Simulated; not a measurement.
**Gradients around a point defect in ZnO with sulfur replacing O**

Defect: sulfur replacing O, neutral cell, 48 atoms; a supercell of ZnO (wurtzite type, P6_3mc) built from a COD entry, with the ions relaxed around the defect (PBE).

```xyz
48
Lattice="6.4986 0.0000 0.0000 -4.8740 8.4419 0.0000 0.0000 0.0000 10.4114" Properties=species:S:1:pos:R:3 pbc="T T T"
Zn   -0.1361    1.9749    2.7090
Zn   -0.0159    1.8851    7.7226
Zn   -1.5991    4.7258    2.6129
Zn   -1.6229    4.6974    7.8435
Zn   -3.2617    7.2614    2.7082
Zn   -3.2528    7.4761    7.7122
Zn    3.3869    2.0018    2.7033
Zn    3.2648    1.8953    7.7247
Zn    1.6036    4.6313    2.5920
Zn    1.6235    4.6921    7.8470
Zn    0.0102    7.5302    2.5647
Zn    0.0033    7.4989    7.8606
Zn    1.6235    0.9348   -0.3083
Zn    1.6288    0.9298    5.1599
Zn   -0.0046    3.7336   -0.0144
Zn    0.0002    3.7819    5.2388
Zn   -1.6423    6.5819   -0.0043
Zn   -1.5853    6.5593    5.2294
Zn    4.8727    0.9676   -0.0087
Zn    4.8707    0.8978    5.2269
Zn    3.2538    3.7387   -0.0022
Zn    3.2513    3.7993    5.2303
Zn    1.6406    6.5707    0.0077
Zn    1.5860    6.5409    5.2187
S     1.6294    0.9034    1.9344
O     1.6271    0.9360    7.1609
O    -0.0335    3.7719    1.9649
O    -0.0003    3.7789    7.2015
O    -1.5925    6.5532    1.9715
O    -1.5951    6.5582    7.1942
O     4.8700    0.9609    1.9721
O     4.8708    0.9035    7.1858
O     3.2831    3.8140    1.9807
O     3.2501    3.7896    7.1958
O     1.5891    6.4962    1.9847
O     1.5944    6.5498    7.1871
O    -0.0255    1.8968    4.6692
O    -0.0366    1.8977    9.6917
O    -1.6174    4.6964    4.5888
O    -1.6243    4.6983    9.8093
O    -3.2512    7.4533    4.6699
O    -3.2555    7.4534    9.6863
O     3.2761    1.9077    4.6657
O     3.2834    1.9042    9.6955
O     1.6198    4.6784    4.5737
O     1.6241    4.6833    9.8166
O     0.0030    7.5005    4.5516
O     0.0042    7.5149    9.8314
```

Atom numbers follow the list; atoms alike are taken as one site, whose name carries the number of the first.

The defect sits at fractional position (0.3310, 0.1070, 0.1858).

Computed with an electronic-structure code: DFT, PBE, plane waves and PAW, scalar-relativistic, 420 eV cutoff, Γ-centred 3×2×2 k-points, Fermi–Dirac smearing 0.01 eV.

C_Q = eQV_zz/h, which is 24.18 MHz for Q = 1 b and V_zz = 10²¹ V/m²; η = (V_xx − V_yy)/V_zz.

Moments used: Q(33S) = -69.40 mb; Q(67Zn) = 122.0 mb; Q(17O) = -25.58 mb.

The last gradient column comes from a run on the pure host: its own cell of 4 atoms at the same lattice, PBE, 12×12×7 k-points, ions relaxed with PBE. Small differences can come from the two k-meshes. Its pressure is 5 GPa.

(1) What gradients do the nuclei at and around the defect feel?

Answers

(1) The run is not spin-polarised.

```csv
site,atoms alike,distance (Å),V_zz (10²¹ V/m²),η,C_Q (MHz),V_zz (η) in the pure host
S,1,0.00,-1.24,0.72,2.09,O -0.27 (0.00)
Zn1,1,2.21,1.76,0.25,5.20,0.52 (0.00)
Zn7,1,2.21,1.90,0.41,5.61,0.52 (0.00)
Zn5,1,2.22,2.61,0.47,7.70,0.52 (0.00)
Zn13,1,2.24,3.30,0.02,9.74,0.52 (0.00)
Zn14,1,3.23,1.65,0.18,4.87,0.52 (0.00)
O31,1,3.24,-3.19,0.69,1.98,-0.27 (0.00)
O34,1,6.12,-0.56,0.22,0.348,-0.27 (0.00)
Zn4,1,6.67,0.34,0.83,1.01,0.52 (0.00)
```

The nearest sites are listed, then the nearest (where missing) and the farthest of each element: 9 of 48 sites, with |V_zz| up to 1.96 on the others.

Against the pure host, among the host's own atoms, the gradient tensor moves most on O31 at 3.24 Å, by 3.33 along its most changed direction (V_zz from -0.27 to -3.19, now along another axis); on Zn4, the farthest listed (6.67 Å), it moves by 0.80. On Zn1, Zn7, Zn5, O31 and Zn4 the largest value lies along another axis than in the host, so the two V_zz can't be compared directly.

The impurity has 4 Zn at 2.21–2.24 Å; also 1 Zn at 3.23 Å.

The defect repeats with the cell of 48 atoms, so it feels its images. O31, O34 and Zn4 lie about as near to a second image as to the first, so V_zz and η there (zeros too) aren't those beside a lone defect. The shape of the repeated cell lowers the symmetry of the defect's site from 3m to 1, so η and the spread among like neighbours partly reflect the cell. With a gap of 0.7 eV on this mesh, small gradients can still move by 0.1 × 10²¹ V/m² or more as the k-mesh gets denser. The cell keeps the host's lattice, and with the defect in it the PBE pressure is 8 GPa.

Time and hardware: of two timed runs behind this (inputs of 4 to 48 atoms), the shorter took 39 s of wall time and the longer 5.7 min, on 1 to 4 threads of Arm Neoverse N1. Launch command of the longer: `dft run input.yaml --threads 4 --pin off --max-ram 8192MiB --backend cpu --events-out ev --progress --plain --runs-dir out`. The machines were shared, and the program was a development build.
